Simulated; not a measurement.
KCl with Cs replacing K — gradients around a point defect

Defect: Cs replacing K, neutral cell, 54 atoms; a supercell of KCl (rock salt type, Fm-3m) built from a COD entry, with all atoms left at the host's positions.

Space group Fm-3m (No. 225); a = 18.8788 Å.

```
site  Wyckoff  site symmetry       x       y       z
  Cs       4a           m-3m  0.0000  0.0000  0.0000
  K2      48h           m.m2  0.1667  0.1667  0.0000
  K5      32f            .3m  0.3333  0.1667  0.1667
 K15      24e           4m.m  0.5000  0.5000  0.3333
Cl28      32f            .3m  0.1667  0.1667  0.1667
Cl30      24e           4m.m  0.5000  0.5000  0.1667
Cl32      48i           m.m2  0.5000  0.3333  0.3333
Cl41       4b           m-3m  0.5000  0.5000  0.5000
```

One atom of each set is listed; the run and its k-mesh use a cell of 54 atoms with edges of 13.35, 13.35, 13.35 Å.

Method: Kohn–Sham DFT, PBE, plane waves and PAW, scalar-relativistic, 420 eV cutoff, Γ-centred 2×2×2 k-points, Fermi–Dirac smearing 0.01 eV.

V_zz is the principal component of the electric field gradient with the largest magnitude, η = (V_xx − V_yy)/V_zz and C_Q = eQV_zz/h.

Moments used: Q(133Cs) = -3.430 mb; Q(35Cl) = -81.12 mb; Q(39K) = 60.30 mb.

(1) What gradients do the nuclei at and around the defect feel?

Answers

(1) The run is not spin-polarised.

```json
{"site": "Cs", "atoms alike": "1", "distance (Å)": "0.00", "to the next image (Å)": "13.35", "V_zz (10²¹ V/m²)": "0.00", "η": "–", "C_Q (MHz)": "0"}
{"site": "Cl30", "atoms alike": "6", "distance (Å)": "3.15", "to the next image (Å)": "11.34", "V_zz (10²¹ V/m²)": "-1.60", "η": "0.00", "C_Q (MHz)": "3.13"}
{"site": "K2", "atoms alike": "12", "distance (Å)": "4.45", "to the next image (Å)": "8.90", "V_zz (10²¹ V/m²)": "-0.031", "η": "0.99", "C_Q (MHz)": "-0.045"}
{"site": "Cl28", "atoms alike": "8", "distance (Å)": "5.45", "to the next image (Å)": "9.44", "V_zz (10²¹ V/m²)": "0.029", "η": "0.00", "C_Q (MHz)": "-0.058"}
{"site": "K15", "atoms alike": "6", "distance (Å)": "6.29", "to the next image (Å)": "9.95", "V_zz (10²¹ V/m²)": "-0.060", "η": "0.00", "C_Q (MHz)": "-0.088"}
{"site": "Cl32", "atoms alike": "12", "distance (Å)": "7.04", "to the next image (Å)": "7.04", "V_zz (10²¹ V/m²)": "-0.014", "η": "0.60", "C_Q (MHz)": "0.027"}
{"site": "K5", "atoms alike": "8", "distance (Å)": "7.71", "to the next image (Å)": "7.71", "V_zz (10²¹ V/m²)": "<0.005", "η": "–", "C_Q (MHz)": "≈0"}
{"site": "Cl41", "atoms alike": "1", "distance (Å)": "9.44", "to the next image (Å)": "9.44", "V_zz (10²¹ V/m²)": "0.00", "η": "–", "C_Q (MHz)": "0"}
```

In the pure host every site is cubic and has no gradient, so all of these come from the defect and its images; values under about 0.05 can also be numerical noise.

The impurity has 6 Cl at 3.15 Å.

The defect repeats with the cell of 54 atoms, so it feels its images. Cl32, K5 and Cl41 lie about as near to a second image as to the first, so V_zz and η there (zeros too) aren't those beside a lone defect. Without spin–orbit coupling (the program notes it for Cs) the gradients can shift by some per cent, and by up to a factor of two, as the program warns. The neighbours have not yet relaxed around the defect (largest force 0.54 eV/Å), and relaxing can change the values around it severalfold.

A run of the calculation behind this (54 atoms in its input) took 50 s on 4 threads of Arm Neoverse V1, with a peak memory of 5.9 GiB. Command: `dft run input.yaml --threads 4 --pin off --max-ram 8192MiB --backend cpu --events-out ev --progress --plain --runs-dir out`. The machine was shared, and the program was a development build.
